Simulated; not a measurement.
Equation of state of Rb2S3 and its gap

A database entry relaxed whole under r2SCAN (Cmc2_1):

```
CELL_PARAMETERS angstrom
3.75728 -5.25124 0.00000
3.75728 5.25124 0.00000
0.00000 0.00000 7.78175
ATOMIC_POSITIONS crystal
Rb 0.42380 0.57620 0.68882
Rb 0.57620 0.42380 0.18882
Rb 0.89430 0.10570 0.96178
Rb 0.10570 0.89430 0.46178
S 0.38347 0.06369 0.84749
S 0.61653 0.93631 0.34749
S 0.93631 0.61653 0.84749
S 0.06369 0.38347 0.34749
S 0.20236 0.79764 0.99702
S 0.79764 0.20236 0.49702
```

The cell was scaled uniformly, its shape held, and the atoms relaxed at each volume with plane-wave PAW DFT (r2SCAN, 500 eV, 6×6×4 Γ-centred mesh, fermi-dirac occupations of width 0.020 eV; no spin, no spin-orbit coupling). One row is withheld.

```csv
volume (Å³/atom),energy over the lowest (meV/atom),pressure (GPa),gap over mesh and path (eV)
28.865,6.4,1.18,1.615
29.479,?,?,?
30.093,0.6,0.34,1.613
30.707,0.0,0.00,1.616
31.321,0.6,-0.31,1.612
31.936,2.3,-0.57,1.613
32.550,5.0,-0.81,1.613
```

Problem. Fit the pressures of the other rows to the third-order Birch-Murnaghan form.

Solution. With f = [(V₀/V)^(2/3) − 1]/2 and P = 3B₀f(1 + 2f)^(5/2)[1 + 3(B₀′ − 4)f/2], least squares gives V₀ = 30.71 Å³ an atom, B₀ = 16.2 GPa and B₀′ = 5.2; the rows miss the fit by less than 0.01 GPa. The slope of the energies differs from these pressures by less than 0.05 GPa.

Problem. How does the gap move with volume?

Solution. A parabola in ln(V/V₀) through the other rows has the slope dE_g/d ln V = -0.0 eV at V₀, so by B₀ the gap moves by +1 meV a GPa at this fixed shape: it hardly moves.

Problem. What does the withheld row hold?

Solution. The fit gives 0.74 GPa at 29.479 Å³; the run gave 0.74 GPa and 2.7 meV an atom. Its gap is 1.613 eV, against 1.614 eV from the parabola.

Caveats: the shape of the cell was held, so B₀ is an upper bound where the axes differ in stiffness; 0 K, fixed nuclei; the symmetry was kept, and this need not be the phase that is stable at 0 K; one mesh for all volumes; r2SCAN gaps lie as a rule under measured ones; the slope of the gap can be off by tens of per cent, more where shallow d levels or spin-orbit coupling act on the edges; pressure is positive in compression.

Run times: 8 timed runs behind this (inputs of 10 atoms) took 61 s to 2.1 min of wall time each (median 98 s), on 4 threads of Intel Xeon Platinum 8488C (Sapphire Rapids). Launch command: `dft run input.yaml --threads 4 --pin off --max-ram 10240MiB --backend cpu --events-out ev --progress --plain --runs-dir out`. The hosts were shared, and the program was a development build.
